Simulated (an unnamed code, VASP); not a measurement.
**AgCl in VASP and in the unnamed code**

File INCAR:

```
SYSTEM = AgCl
PREC     = Accurate       ! precision mode
ENCUT    = 600            ! plane-wave cutoff, eV
EDIFF    = 1E-7           ! SCF threshold, eV
ISMEAR   = 0              ! smearing method
SIGMA    = 0.02           ! smearing width, eV
LREAL    = .FALSE.        ! projectors in reciprocal space
LASPH    = .TRUE.         ! aspherical terms in the spheres
NELM     = 100            ! most SCF steps
ALGO     = Normal         ! electronic algorithm
ISIF     = 3              ! what is computed and relaxed
LWAVE    = .FALSE.        ! write WAVECAR
LCHARG   = .FALSE.        ! write CHGCAR
GGA      = PE             ! functional
IVDW     = 12             ! dispersion correction
IBRION   = 2              ! ionic algorithm
NSW      = 70             ! ionic steps
EDIFFG   = -0.005         ! ionic threshold
```

The input KPOINTS:

```
Automatic mesh
0
G
  8 8 8
  0 0 0
```

Contents of POSCAR:

```
AgCl
1.0
    0.0000000000      2.8053419536      2.8053419536
    2.8053419536      0.0000000000      2.8053419536
    2.8053419536      2.8053419536      0.0000000000
Ag Cl
1 1
Direct
    0.0000000000      0.0000000000      0.0000000000
    0.5000000000      0.5000000000      0.5000000000
```

Input for the unnamed code:

```yaml
crystal:
  lattice:
    - [0.0, 2.8053419536, 2.8053419536]
    - [2.8053419536, 0.0, 2.8053419536]
    - [2.8053419536, 2.8053419536, 0.0]
  atoms:
    - { symbol: Ag, position: [0.0, 0.0, 0.0] }
    - { symbol: Cl, position: [0.5, 0.5, 0.5] }
basis:
  ecutwfc: 420
kpoints:
  mp_grid: { grid: [8, 8, 8] }
hamiltonian:
  xc: pbe
  dispersion: d3bj
scf:
  occupations: { method: gaussian, width: 0.02 }
output:
  forces: true
  stress: true
  eigenvalues: true
relax:
  adjacent_minimum: "off"
  f_tol: 0.005
  max_steps: 50
  cell: { stress_tol: 0.05 }
```

Alike in both runs: task relaxation of cell and atoms; functional PBE; dispersion D3(BJ); k mesh 8 × 8 × 8; occupations gaussian, width 0.02 eV; no spin polarisation.

|  | VASP | unnamed code |
| --- | --- | --- |
| version | VASP 6.6.1 | unnamed code |
| potentials or method | VASP PAW PBE potentials, release 64 (Ag, Cl) | scalar-relativistic, plane waves, PAW |
| plane-wave cutoff (eV) | 600 | 420 |
| valence electrons in the cell | 18 | 26 |

```csv
,VASP,unnamed code,unnamed code less VASP
"gap on the k mesh at the Fermi level, each at its own relaxed structure (eV)",0.91,0.91,+0.002
relaxed volume (Å³/atom),20.88,20.93,+0.051
relaxed cell length with the largest relative difference (Å),3.894,3.898,+0.0032
energy change over the relaxation (meV/atom),-10,-9,+0.7
```

The two sets of potentials don't hold the same shells in valence.

A k mesh can miss the band edges. A hybrid or GW would open this gap; PBE tends to underestimate it.

Time and hardware:

|  | VASP | unnamed code |
| --- | --- | --- |
| wall time | not given | 5.9 s |
| run on | 1 core | 1 thread |
| processor | Intel Xeon Platinum 8375C (Ice Lake) | Arm Neoverse V1 |
| launch command | `mpirun -np 1 vasp_std > vasp.out` | `dft run input.yaml --threads 1 --pin off --max-ram 2560MiB --backend cpu --events-out ev --progress --plain --runs-dir out` |

Each run was timed once on a host shared with other jobs, which can slow it. The unnamed code's time covers its whole relaxation, of 4 steps. The unnamed code was a development build.
